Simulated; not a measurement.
# TePdSe, space group P3m1: a single point from an input typed as a dict

Computed with the Python package of the program (0.2.0).

Typed at the interpreter:
```pycon
>>> import json
>>> import dft as az
>>> import numpy as np
>>> settings = {
...     "crystal": {
...         "lattice": [[3.927442, 0.0, 0.0], [-1.963721, 3.401265, 0.0], [0.0, 0.0, 5.028894]],
...         "atoms": [
...             {"symbol": "Te", "position": [0.0, 0.0, 0.730549]},
...             {"symbol": "Pd", "position": [0.333333, 0.666667, 0.008911]},
...             {"symbol": "Se", "position": [0.666667, 0.333333, 0.260541]},
...         ],
...     },
...     "kpoints": {"mp_grid": {"grid": [7, 7, 5]}},
...     "hamiltonian": {"xc": "pbesol"},
...     "scf": {
...         "occupations": {"method": "fermi_dirac", "width": 0.1},
...         "lower_state_search": "standard",
...     },
...     "basis": {"ecutwfc": "510 eV"},
...     "output": {"forces": True, "stress": True},
... }
>>> out = az.Session.from_dict(settings).plan(threads=1).execute()
DeckWarning: the atoms were moved onto the symmetric positions of the space group found under crystal.symmetry.tolerance 1.0e-5 (fractional; no operation is sought that the atoms, as they stand in a round, miss by more than twice it, and no atom is moved by as much as it), and the run uses the moved positions. Before [...]
>>> rep = out.report
>>> rep["n_iterations"], rep["closed_by"]
(6, 'deck_thresholds')
>>> out.unlabelled_reasons
[]
>>> rep["converged"], rep["free_energy_ev"]
(True, -19233.437449503523)
>>> print(f"free energy      {rep['free_energy_ev']:.5f} eV")
free energy      -19233.43745 eV
>>> print(f"per atom         {rep['free_energy_ev'] / len(out.lattice.sites):.5f} eV")
per atom         -6411.14582 eV
>>> print(f"SCF iterations   {rep['n_iterations']}  (converged: {rep['converged']})")
SCF iterations   6  (converged: True)
>>> # the stress is positive in compression
>>> sigma = rep["stress_gpa"]
>>> voigt = [sigma[0][0], sigma[1][1], sigma[2][2], sigma[1][2], sigma[0][2], sigma[0][1]]
>>> print("stress xx yy zz yz xz xy (GPa, compression positive):", " ".join(f"{s:.3f}" for s in voigt))
stress xx yy zz yz xz xy (GPa, compression positive): -2.864 -2.864 -3.078 -0.000 -0.000 -0.000
>>> print("P =", round(10 * float(np.mean(voigt[:3])), 2), "kbar")
P = -29.35 kbar
>>> keep = ["free_energy_ev", "energy_sigma0_ev", "fermi_energy_ev", "n_iterations", "converged", "magnetization_mub", "n_kpoints"]
>>> with open("tepdse.json", "w") as handle:
...     json.dump({key: rep[key] for key in keep}, handle, indent=1)
...
>>> print("energy terms (eV)")
energy terms (eV)
>>> for term, value in rep["components"].items():
...     if abs(value) > 1e-9:
...         print(f"  {term:26s} {value:16.5f}")
...
  e_band                           -827.38486
  e_kinetic                         811.62711
  e_local                         -5859.61104
  e_nonlocal                       -680.83124
  e_hartree                        2904.13568
  e_xc                             -394.30624
  e_vxc                            -413.37724
  e_paw                          -10138.04536
  e_vpaw                           -493.46345
  e_augmentation_tail                -0.00013
  e_ewald                         -5878.04931
  e_core_change                       1.68579
  e_smearing                         -0.04270
```

`tepdse.json`, as written:
```json
{
 "free_energy_ev": -19233.437449503523,
 "energy_sigma0_ev": -19233.416099768616,
 "fermi_energy_ev": 12.224385828637006,
 "n_iterations": 6,
 "converged": true,
 "magnetization_mub": 0.0,
 "n_kpoints": 32
}
```

Caveats:
- The settings weren't tested for convergence.
- No spin polarisation was allowed.
- The energy terms are those on the plane-wave grid, with the one-centre PAW part apart; e_band, e_vxc and e_vpaw aren't summands of the total.
- For a metal this k-point mesh is coarse: on a finer one energies can move by several to tens of meV an atom and pressures by half a GPa or more, differences at one mesh by less.
- The structure comes from a database of computed cells and needn't be a stable or known phase.
- Levels are Kohn-Sham eigenvalues on this mesh, without spin-orbit coupling.
- Warnings are shown shortened and without file and line.
- The whole script took 8.6 s on 1 thread of Arm Neoverse V1 (shared host), peak memory 0.43 GiB.

(Lines on the test bed's own set-up are left out of the output.)
